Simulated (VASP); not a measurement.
# GaP: molecular dynamics with a thermostat, by thermostat

GaP, F-43m (no. 216), 24 atoms in the cell. PBE, molecular dynamics; PAW potentials Ga, P (PBE set).

| Thermostat | Mean temperature (K) | Rise of the mean potential energy above the start (meV/atom) | Electronic steps per ionic step after the first | Time (s) |
|---|---|---|---|---|
| none (NVE) | 153 | 18.2 | 4.0 | 1413 |
| velocity scaling every 10 steps | 301 | 37.3 | 4.0 | 985 |
| Nose-Hoover, SMASS 1 | 277 | 36.0 | 4.0 | 827 |
| Nose-Hoover, SMASS 0.1 | 301 | 39.1 | 4.0 | 788 |
| Andersen, probability 0.5 | 232 | 44.5 | 5.3 | 1008 |
| Andersen, probability 0.05 | 321 | 44.5 | 4.8 | 951 |
| Langevin, friction 1/ps | 187 | 23.2 | 4.0 | 981 |
| Langevin on one species | 252 | 32.9 | 4.7 | 1018 |
| Nose-Hoover chain of 4, period 10 steps, NRESPA 2, NS 3 | 297 | 39.9 | 4.0 | 882 |
| Nose-Hoover chain of 3, period 40 steps | 319 | 39.2 | 4.0 | 1009 |
| CSVR, period 5 steps | 300 | 38.4 | 4.0 | 898 |

Limits: rows 1, 3, 4, 5, 6, 7, 8, 9, 10, 11: 474 fs of 24 atoms are too short for converged averages; row 2: 460 fs of 24 atoms are too short for converged averages; row 5: redrawing many velocities at each step lowers the printed temperature under the true one.

## Input of the first row

INCAR:
```
ALGO = Normal ; ANDERSEN_PROB = 0.0
EDIFF = 1E-5 ; ENCUT = 260
GGA = PE ; IBRION = 0
ISIF = 2 ; ISMEAR = 0
ISYM = 0 ; KPAR = 2
LASPH = True ; LCHARG = False
LREAL = Auto ; LWAVE = False
MDALGO = 1 ; NCORE = 4
NELM = 60 ; NELMIN = 4
NSW = 237 ; POTIM = 2.0
PREC = Normal ; RANDOM_SEED = 464502 0 0
SIGMA = 0.05 ; TEBEG = 300
TEEND = 300
```

KPOINTS:
```
k-points
0
Monkhorst-Pack
  2 2 1
```

POSCAR:
```
GaP
1.0
    0.0000000000      5.4505000000      5.4505000000
    5.4505000000      0.0000000000      5.4505000000
    8.1757500000      8.1757500000      0.0000000000
Ga P
12 12
Direct
    0.0000000000      0.0000000000      0.0000000000
    0.0000000000      0.0000000000      0.3333333333
    0.0000000000      0.0000000000      0.6666666667
    0.0000000000      0.5000000000      0.0000000000
    0.0000000000      0.5000000000      0.3333333333
    0.0000000000      0.5000000000      0.6666666667
    0.5000000000      0.0000000000      0.0000000000
    0.5000000000      0.0000000000      0.3333333333
    0.5000000000      0.0000000000      0.6666666667
    0.5000000000      0.5000000000      0.0000000000
    0.5000000000      0.5000000000      0.3333333333
    0.5000000000      0.5000000000      0.6666666667
    0.3750000000      0.3750000000      0.2500000000
    0.3750000000      0.3750000000      0.5833333333
    0.3750000000      0.3750000000      0.9166666667
    0.3750000000      0.8750000000      0.2500000000
    0.3750000000      0.8750000000      0.5833333333
    0.3750000000      0.8750000000      0.9166666667
    0.8750000000      0.3750000000      0.2500000000
    0.8750000000      0.3750000000      0.5833333333
    0.8750000000      0.3750000000      0.9166666667
    0.8750000000      0.8750000000      0.2500000000
    0.8750000000      0.8750000000      0.5833333333
    0.8750000000      0.8750000000      0.9166666667
```

Commands:
```
cat potpaw_PBE.64/Ga/POTCAR potpaw_PBE.64/P/POTCAR > POTCAR
mpirun -np 8 vasp_std > vasp.out
```

Changes of the last row against the first:
```
- MDALGO = 1
- ANDERSEN_PROB = 0.0
+ MDALGO = 5
+ CSVR_PERIOD = 5
```

VASP 6.6.1 took 1413 s on 8 cores (Intel Xeon Platinum 8175M @ 2.50GHz (Skylake/Cascade Lake)), a shared host.
